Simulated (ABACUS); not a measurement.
**TaF3 under changes of volume**

One of the cells (14.843 Å³/atom); the others are scaled copies at fixed shape and fractional positions:

```
Ta F
1.0
     3.90120    0.00000    0.00000
     0.00000    3.90120    0.00000
     0.00000    0.00000    3.90120
Ta F
1 3
Cartesian
  0.0000 0.0000 0.0000
  0.0000 0.0000 1.9506
  0.0000 1.9506 0.0000
  1.9506 0.0000 0.0000
```

* Program: ABACUS 3.10.1
* Functional: PBE
* Potentials or basis: PseudoDojo NC SR 0.4.1 PBE standard
* Cutoff: 1143 eV
* Density cutoff: 4572 eV
* Basis: plane waves
* k mesh: 7 × 7 × 7
* Occupations: fermi-dirac, width 0.05 eV
* Spin: no spin polarisation

```tsv
volume (Å³/atom)	energy over the lowest point (meV/atom)	pressure (GPa)
13.953	280.87	39.0
14.250	213.64	33.8
14.547	155.52	29.0
14.843	105.78	24.7
15.140	?	?
15.437	28.70	17.2
15.734	0.00	13.9
```

Task: What does the run at 15.140 Å³/atom give?

Result: Energy over the lowest point 63.73 meV/atom; pressure 20.8 GPa.

Worked out: A Birch-Murnaghan fit of order 3 (a polynomial in V^(-2/3)) to the other rows has no minimum within the range. It gives 63.73 meV/atom at 15.140 Å³/atom, against the run's 63.73, and -dE/dV = 20.8 GPa, against 20.8.

Energies are extrapolated to zero smearing.

Run times: 7 timed runs behind this (PBE equation of state; inputs of 4 atoms) took 9 to 12 s of wall time each (median 11 s), on 4 MPI ranks of Intel Xeon Platinum 8488C (Sapphire Rapids). Launch command: `OMP_NUM_THREADS=1 mpirun -np 4 abacus > log`. The hosts were shared, so the times are rough.
